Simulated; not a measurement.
# In2O3: field gradients at two levels of theory

Cell: an entry of the Crystallography Open Database (COD) whose atoms were relaxed with PBE, the cell held.

```
CELL_PARAMETERS angstrom
-5.06000 5.06000 5.06000
5.06000 -5.06000 5.06000
5.06000 5.06000 -5.06000
ATOMIC_POSITIONS crystal
In 0.50006 0.50006 0.50006
In 0.50000 0.00000 0.99994
In 0.99994 0.50000 0.00000
In 0.00000 0.99994 0.50000
In 0.25000 0.21623 0.96623
In 0.75000 0.28377 0.53377
In 0.96623 0.25000 0.21623
In 0.53377 0.75000 0.28377
In 0.21623 0.96623 0.25000
In 0.28377 0.53377 0.75000
In 0.25000 0.71630 0.46630
In 0.75000 0.78370 0.03370
In 0.46630 0.25000 0.71630
In 0.03370 0.75000 0.78370
In 0.71630 0.46630 0.25000
In 0.78370 0.03370 0.75000
O 0.45418 0.46386 0.22744
O 0.73642 0.22674 0.27256
O 0.04582 0.27326 0.00969
O 0.76358 0.03614 0.49031
O 0.22744 0.45418 0.46386
O 0.27256 0.73642 0.22674
O 0.00969 0.04582 0.27326
O 0.49031 0.76358 0.03614
O 0.46386 0.22744 0.45418
O 0.22674 0.27256 0.73642
O 0.27326 0.00969 0.04582
O 0.03614 0.49031 0.76358
O 0.77256 0.54577 0.53609
O 0.50968 0.23647 0.96391
O 0.72744 0.26353 0.77320
O 0.99032 0.95423 0.72680
O 0.53609 0.77256 0.54577
O 0.96391 0.50968 0.23647
O 0.77320 0.72744 0.26353
O 0.72680 0.99032 0.95423
O 0.54577 0.53609 0.77256
O 0.23647 0.96391 0.50968
O 0.26353 0.77320 0.72744
O 0.95423 0.72680 0.99032
```

Atom numbers follow the list; atoms alike are taken as one site, whose name carries the number of the first.

First run. Computed with an electronic-structure code: DFT, PBE, plane waves and PAW, scalar-relativistic, 420 eV cutoff, Γ-centred 3×3×3 k-points, Fermi–Dirac smearing 0.02 eV.

| site | atom | V_zz (10²¹ V/m²) | η |
| --- | --- | --- | --- |
| In1 | 1 | 8.36 | 0.00 |
| In5 | 5 | 5.28 | 0.96 |
| O | 17 | -2.51 | 0.43 |

Second run. The same atoms and settings, except that the gradients are read without the response of the frozen cores to their surroundings (frozen_core: stored), which the first run includes.

Task: What does the second run give?

Result: 

```
site  atom   V_zz     η  change of V_zz
 In1     1   7.60  0.00           -0.76
 In5     5   4.74  0.92           -0.54
   O    17  -2.57  0.43           -0.06
```

The largest change of V_zz is on In1, from 8.36 to 7.60. In per cent, |V_zz| changes by -10 to -9 on In, +3 on O (all sites that start above 0.5).

At this cell the PBE pressure is 8 GPa, so with PBE the cell would grow if it were relaxed. Without spin–orbit coupling (the program notes it for In) the gradients can shift by some per cent, and by up to a factor of two, as the program warns. The database positions were far from equilibrium, so the relaxed structure may not be the compound's real one.

Cost: of two timed runs behind this (inputs of 40 atoms), the shorter needed 82 s of wall time and the longer 5.1 min, on one thread of Intel Xeon Platinum 8259CL (Skylake/Cascade Lake). Launch command: `dft run input.yaml --threads 1 --pin off --max-ram 3072MiB --backend cpu --events-out ev --progress --plain --runs-dir out`. The hosts were shared, and the program was a development build.
